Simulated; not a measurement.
SO2 on a (110) slab of PbS (Fm-3m (No. 225)), 4 planes, outer planes PbS (top) and PbS (bottom), 1 a cell of 49.8 Å², relaxed and still whole (its atoms last):

```
CELL_PARAMETERS angstrom
8.39232 0.00000 0.00000
0.00000 5.93426 0.00000
0.00000 0.00000 26.59174
ATOMIC_POSITIONS crystal
Pb 0.25000 0.50000 0.30085
Pb 0.75000 0.50000 0.30085
S 0.25000 0.00000 0.30085
S 0.75000 0.00000 0.30085
Pb 0.50000 0.00000 0.37974
Pb 0.00000 0.00000 0.37974
S 0.50000 0.50000 0.37974
S 0.00000 0.50000 0.37974
Pb 0.75172 0.49785 0.46778
Pb 0.23974 0.49987 0.46524
S 0.74679 0.00145 0.47309
S 0.24635 0.00336 0.47249
Pb 0.98584 0.97117 0.54656
Pb 0.49780 0.00547 0.54169
S 0.00393 0.50615 0.53377
S 0.49137 0.50568 0.53719
O 0.73584 0.30768 0.61500
S 0.64418 0.51921 0.61954
O 0.73459 0.73130 0.61082
```

Level of theory: DFT PBE+D3(BJ), scalar-relativistic, plane waves, PAW. Plane waves to 420 eV, a k mesh through Γ of 2×3×1 on the computed 19-atom cell and Gaussian smearing (0.05 eV); no spin polarisation. A dipole correction removes the field between periodic images along c.

It binds with 0.84 eV a molecule against the clean slab and the free molecule (no zero-point or thermal terms); its shortest contact is S–S 2.54 Å. Take first-order desorption with no barrier to adsorption, no reaction on the face and an assumed prefactor of 10^13 s⁻¹.

(1) How long does a molecule stay at 300 K?

(2) Where does its peak lie in a desorption experiment heated at 5 K/s?

(3) Is this physisorption or chemisorption?

The clean reference is an ideal cut relaxed in this small cell. Real faces with dangling bonds reconstruct or are passivated, and a lower clean face would weaken the binding, shorten τ and lower T_p.

The molecule may also break up before it leaves, which wasn't tried.

Results:

(1) τ = ν⁻¹·exp(E/k_BT) with k_BT = 0.0259 eV: E/k_BT = 32.5, so τ ≈ 1×10^1 s. It outlasts a purge of seconds.

(2) The peak obeys E/(k_B·T_p²) = (ν/β)·exp(−E/k_BT_p). Solving gives T_p ≈ 318 K (E/k_BT_p = 30.7). An error of 0.1 eV in E moves it by about 38 K, and larger molecules have larger prefactors, which lowers it.

(3) The tightest contact, S–S 2.54 Å, is 1.21 times the sum of covalent radii, and deformation and lateral interaction add up to +0.20 eV; about 0.10 e cross the plane between them. It lies between the two: closer or more distorted than a van der Waals contact, longer than a covalent bond.

Wall times, where recorded: PBE+D3(BJ) cell relaxation (2 atoms), 2.7 s; PBE+D3(BJ) single point (3 runs, 3 to 19 atoms), 3.5 to 25 s each; PBE+D3(BJ) relaxation (4 runs, 16 to 19 atoms), 50 s to 13 min each. They ran on 4 threads of Intel Xeon Platinum 8488C (Sapphire Rapids). Launch command: `dft run input.yaml --threads 4 --pin off --max-ram 10240MiB --backend cpu --events-out ev --progress --plain --runs-dir out`. The times give a sense of scale, and aren't a controlled comparison. The hosts were shared, so the times are rough. The program was a development build.
